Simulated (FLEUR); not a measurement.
## Mg2Ge under changes of volume

One of the cells (21.621 Å³/atom); the others are scaled copies at fixed shape and fractional positions:

```
CELL_PARAMETERS angstrom
0.00000 3.18900 3.18900
3.18900 0.00000 3.18900
3.18900 3.18900 0.00000
ATOMIC_POSITIONS crystal
Ge 0.00000 0.00000 0.00000
Mg 0.75000 0.75000 0.75000
Mg 0.25000 0.25000 0.25000
```

| Property | Result |
| --- | --- |
| Program | FLEUR MaX-R8.1 (later development tree) |
| Functional | PBEsol |
| Potentials or basis | all-electron |
| Basis | FLAPW |
| Kmax | 4.45 1/bohr |
| k mesh | 7 × 7 × 7 |
| Occupations | fermi-dirac, width 0.05 eV |
| Spin | no spin polarisation |

```tsv
volume (Å³/atom)	energy over the lowest point (meV/atom)	gap on the mesh (eV)
20.324	?	?
20.756	3.90	0.19
21.188	0.41	0.21
21.621	0.00	0.22
22.053	2.36	0.24
22.486	7.22	0.25
22.918	14.34	0.27
```

Question: What does the run at 20.324 Å³/atom give?

Answer: Energy over the lowest point 10.78 meV/atom; gap on the mesh 0.17 eV.

Worked out: A Birch-Murnaghan fit of order 3 (a polynomial in V^(-2/3)) to the other rows has its minimum at 21.46 Å³/atom with B0 = V·E''(V) = 53 GPa and B' = 4.1. It gives 10.79 meV/atom at 20.324 Å³/atom, against the run's 10.78. A straight line through the other rows of the gap, of slope 0.778 eV per unit of ln V, extrapolates to 0.17 eV, against the run's 0.17.

Energies are extrapolated to zero smearing.

Caveats: an odd mesh through Γ misses points on the zone boundary, where band edges often lie. Spin-orbit coupling on Ge is left out.

Time and hardware: 7 timed runs behind this (PBEsol equation of state; inputs of 3 atoms) took 22 to 24 s of wall time each (median 22 s), on 4 MPI ranks of Arm Neoverse V2. Launch command: `inpgen -f crystal.txt -profile fastHighL; mpirun -n 4 fleur_MPI -pe_per_kpt 1`. The hosts were shared with other jobs, which can slow a run.
